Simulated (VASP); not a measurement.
A run of VASP 6.6.1:

INCAR

```
SYSTEM = MgB2H8
PREC = Accurate
ENCUT = 520
EDIFF = 1E-8
ISMEAR = -1
SIGMA = 0.02
LREAL = Auto
LASPH = .TRUE.
NELM = 100
ALGO = Fast
ISIF = 2
LWAVE = .FALSE.
LCHARG = .FALSE.
GGA = PE
LEFG = .TRUE.
NELECT = 31.0
NBANDS = 33
```

Contents of KPOINTS:

```
regular mesh
0
G
  5 5 5
  0 0 0
```

POSCAR

```
MgB2H8
1.0
   -4.1216680000      4.1216680000      5.0276680000
    4.1216680000     -4.1216680000      5.0276680000
    4.1216680000      4.1216680000     -5.0276680000
Mg B H
2 4 16
Direct
    0.2500000000      0.7500000000      0.5000000000
    0.0000000000      0.0000000000      0.0000000000
    0.6188720000      0.8494645000      0.7694075000
    0.0800570000      0.8494645000      0.2305925000
    0.1505355000      0.3811280000      0.2305925000
    0.1505355000      0.9199430000      0.7694075000
    0.4799360000      0.7285950000      0.7513410000
    0.9772540000      0.7285950000      0.2486590000
    0.2714050000      0.5200640000      0.2486590000
    0.2714050000      0.0227460000      0.7513410000
    0.2721660000      0.9149580000      0.3572080000
    0.5577500000      0.9149580000      0.6427920000
    0.0850420000      0.7278340000      0.6427920000
    0.0850420000      0.4422500000      0.3572080000
    0.7182050000      0.0021820000      0.9670130000
    0.0351690000      0.7511920000      0.0329870000
    0.0351690000      0.0021820000      0.2839770000
    0.7182050000      0.7511920000      0.7160230000
    0.2488080000      0.2817950000      0.2839770000
    0.9978180000      0.9648310000      0.7160230000
    0.2488080000      0.9648310000      0.9670130000
    0.9978180000      0.2817950000      0.0329870000
```

Potentials or basis: VASP PAW PBE potentials, release 64 (Mg, B, H).

Launch:

```sh
$ cat potpaw_PBE.64/Mg/POTCAR potpaw_PBE.64/B/POTCAR potpaw_PBE.64/H/POTCAR > POTCAR
$ mpirun -np 1 vasp_std > vasp.out
```

Hardware: 1 thread of Intel(R) Xeon(R) 6975P-C (Granite Rapids), on a shared host.

Problem. Estimate the wall time of this run.

Solution. Wall time 4.7 min on 1 thread of Intel(R) Xeon(R) 6975P-C (Granite Rapids), with other jobs on the host, peak memory 0.54 GiB. Counts: scf iterations 21, k points 18.
